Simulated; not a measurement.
**NaHF2: which shells make which states**

```
Na H F
1.0
     1.72845    0.99792    4.63887
    -1.72845    0.99792    4.63887
     0.00000   -1.99584    4.63887
Na H F
1 1 2
Direct
  0.00000 0.00000 0.00000
  0.50000 0.50000 0.50000
  0.41000 0.41000 0.41000
  0.59000 0.59000 0.59000
```

Atom numbers follow the list: Na1, H2, F3, F4.

The cell comes from COD entry 1010284, which wasn't checked; take it as a given geometry. It is an old determination, and later ones may differ.

These are results of an electronic-structure code, DFT, PBE, all-electron LAPW, scalar-relativistic, not measurements.

Numerical set-up: a Γ-centred 10×10×10 k mesh, Fermi–Dirac smearing of 0.02 eV, basis error target 1 meV/atom, no spin polarisation.

Weights are projections on a minimal set of Löwdin-orthogonalised atomic shells, summed over atoms of an element; the rest lies outside that basis, and weights on diffuse cation s shells are inflated where empty shells are missing from it. Energies are in eV from the valence-band top.

Points: L (0.500, 0.000, 0.000), T (0.500, 0.500, 0.500).

| state | character |
| --- | --- |
| L, -3.98 eV | F 2p 78 %, H 1s 16 % |
| L, -1.53 eV | ? |
| L, -0.52 eV | F 2p 99 % |
| L, -0.45 eV | F 2p 99 % |
| L, -0.41 eV | F 2p 99 % |
| L, -0.40 eV | F 2p 99 % |
| T, -3.74 eV | ? |
| T, -1.25 eV | ? |
| T, -0.60 eV (×2) | F 2p 99 % |
| T, 0.00 eV (×2) | ? |

Question: What belongs in the row "T, 0.00 eV (×2)", column "character"?

Answer: F 2p 100 %.

Question: Fill in "character" for the row "T, -1.25 eV".

Answer: F 2p 94 %, Na 3s 5 %.

Question: What belongs in the row "L, -1.53 eV", column "character"?

Answer: F 2p 93 %, Na 3s 7 %.

Question: Give the missing entry: row "T, -3.74 eV", column "character".

Answer: F 2p 74 %, H 1s 18 %, F 2s 6 %.

The run behind this (4 atoms in its input) took 74 s on one thread of Intel Xeon at 2.6 GHz (Ice Lake), with a peak memory of 0.93 GiB. Command: `dft run input.yaml --threads 1 --pin off --max-ram 4096MiB --backend cpu --events-out ev --progress --plain --runs-dir out`. The host was shared with other jobs. The program was a development build.
